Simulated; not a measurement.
Ag2S: computed properties

The calculation used an electronic-structure code, DFT PBE, scalar-relativistic, plane waves, PAW.

Cutoff 420 eV; k points 12×12×12 on the computed 3-atom cell (Γ-centred); Gaussian smearing, width 0.10 eV; no spin polarisation.

The structure is relaxed at this level of theory with its symmetry kept. This fluorite-type form isn't the usual stable structure of the compound.

```yaml
crystal:
  lattice:
    - [0.00000, 3.11773, 3.11773]
    - [3.11773, 0.00000, 3.11773]
    - [3.11773, 3.11773, 0.00000]
  atoms:
    - { symbol: Ag, position: [0.75000, 0.75000, 0.75000] }
    - { symbol: Ag, position: [0.25000, 0.25000, 0.25000] }
    - { symbol: S, position: [0.00000, 0.00000, 0.00000] }
```

| Item | Value |
| --- | --- |
| Space group | Fm-3m (No. 225) |
| Volume per atom | 20.20 Å³ |
| Formation energy from the elements' standard states (uncorrected) | +0.013 eV/atom |
| Kohn–Sham band gap | none (metal) |
| Density of states at the Fermi level | 0.04 states/eV per cell (so small that it hangs on the mesh: a semimetal, or crossings between mesh points) |
| Löwdin character within 0.5 eV of the Fermi level | S 3p 60 %, Ag 4d 28 %, Ag 5s 7 % |
| Bulk modulus | 64 GPa |
| Its pressure derivative | 5.2 |
| Bader charges (e) | Ag (2 in the cell) 0.34, S (1 in the cell) -0.69 |

Cost: 9 runs of about 1.7 core-minutes in all, on Arm Neoverse V1 (shared hosts).